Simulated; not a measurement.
Method: DFT PBE, scalar-relativistic, plane waves, PAW. Settings: cutoff 420 eV, Γ-centred meshes spaced at most about 0.3 Å⁻¹, and about 0.25 Å⁻¹ or finer for metals (2π included), Gaussian smearing. No spin polarisation in the final relaxations.

These are static total energies at zero pressure. Lower structures may exist.

Question: Order these relaxed structures of SnGeN2 by energy, lowest first, with the energy over the lowest of them.
A. Space group Cmmm (No. 65), orthorhombic, a = 5.489 Å, b = 6.402 Å, c = 5.141 Å. Sn has 4 N at 2.64 Å; Ge has 2 N at 2.14 Å; around N lie 1 N at 1.21 Å, 1 Ge at 2.14 Å and 2 Sn at 2.64 Å.
B. Space group Ima2 (No. 46), orthorhombic, a = 5.710 Å, b = 7.815 Å, c = 5.158 Å. Around Sn lie 3 N at 2.28–2.30 Å; around Ge lie 4 N at 1.85–1.93 Å; around N on a site of symmetry m lie 2 Ge at 1.85–1.89 Å and 1 Sn at 2.30 Å; around N on a site of symmetry 2 lie 2 Ge at 1.93 Å and 2 Sn at 2.28 Å.
C. Space group P4mm (No. 99), tetragonal, a = 3.153 Å, c = 12.168 Å. Sn is surrounded by 4 Ge at 3.09 Å and 4 Sn at 3.15 Å; Ge is surrounded by 4 Sn at 3.09 Å and 4 Ge at 3.15 Å; around N on its first site lies 1 N at 1.10 Å; N on its second site has 1 N at 1.10 Å.

Answer: B (0 meV/atom), C (66 meV/atom), A (880 meV/atom). Forms: B Ima2; C P4mm; A Cmmm. C holds N–N pairs as short as in free N₂ molecules (shortest 1.10 Å); A holds N–N pairs (shortest 1.21 Å) (bonds between like non-metal atoms; other contacts aren't counted). Even the lowest lies +0.15 eV/atom against the elements.

Weakly bound directions are ill-defined at this level, which has no dispersion term (P4mm, Cmmm), and this can change margins and order among such cells. The Ima2 cell at 14.4 Å³/atom was relaxed from a Materials Project cell. Cells relaxed within their symmetry can be saddle points. Some types were kept out of the candidates beforehand, so the set may lack a known form.

Timing: 3 of the runs behind this (PBE cell relaxation; inputs of 4 to 8 atoms) took 66 s to 4.2 min of wall time each, on one thread of Intel Xeon at 2.7 GHz. Launch command: `dft run input.yaml --threads 1 --pin off --max-ram 2560MiB --backend cpu --events-out ev --progress --plain --runs-dir out`. The hosts were shared with other jobs. The program was a development build.
